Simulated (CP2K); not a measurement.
**MnO under changes of volume**

One of the cells (10.999 Å³/atom); the others are scaled copies at fixed shape and fractional positions:

```
Mn O
1.0
     3.14508    0.00000    0.00000
     1.57254    2.72372    0.00000
     1.57254    0.90791    2.56795
Mn O
1 1
Direct
  0.00000 0.00000 0.00000
  0.50000 0.50000 0.50000
```

The cell is a database's computed one.

* Program: CP2K 2026.2
* Functional: PBEsol
* Potentials or basis: GTH_POTENTIALS Mn GTH-PBE-q15; POTENTIAL_UZH O GTH-PBE-q6; TZVP-MOLOPT-SR-GTH, TZVP-MOLOPT-PBE-GTH basis
* Density cutoff: 8163 eV
* k mesh: 10 × 10 × 10
* Occupations: fermi-dirac, width 0.05 eV
* Spin: collinear spin, ferromagnetic start
* Starting moments: [4.0, 0.0] μB

```tsv
volume (Å³/atom)	energy over the lowest point (meV/atom)	pressure (GPa)	moment (μB per cell)
10.339	2.28	2.1	4.68
10.559	0.00	0.3	4.77
10.779	0.26	-2.5	4.80
10.999	5.63	-5.2	4.82
11.219	14.04	-7.1	4.87
11.439	?	?	?
11.659	37.71	-10.6	4.94
```

Problem. What does the run at 11.439 Å³/atom give?

Solution. Energy over the lowest point 24.63 meV/atom; pressure -8.8 GPa; moment 4.91 μB per cell.

Worked out: A Birch-Murnaghan fit of order 3 (a polynomial in V^(-2/3)) to the other rows has its minimum at 10.60 Å³/atom with B0 = V·E''(V) = 145 GPa and B' = 6.1. It gives 24.62 meV/atom at 11.439 Å³/atom, against the run's 24.63, and -dE/dV = -8.8 GPa, against -8.8. A parabola through the other rows of the moment, of slope 0.141 μB per Å³/atom there, gives 4.91 μB, against the run's 4.91.

Energies are extrapolated to zero smearing.

Caveats: the potentials were made for another functional, which shifts forces and pressure; the basis of atomic orbitals isn't converged, which shifts pressures, moduli and gaps; a cell with one magnetic atom can't hold antiferromagnetic order, which such compounds often take.

Run times: 7 timed runs behind this (PBEsol single point; inputs of 2 atoms) took 2 to 4.3 min of wall time each (median 2.4 min), on one thread of Arm Neoverse V2. Launch command: `OMP_NUM_THREADS=1 cp2k.psmp -i mno_eos.inp -o mno_eos.out`. The hosts were shared, so the times are rough.
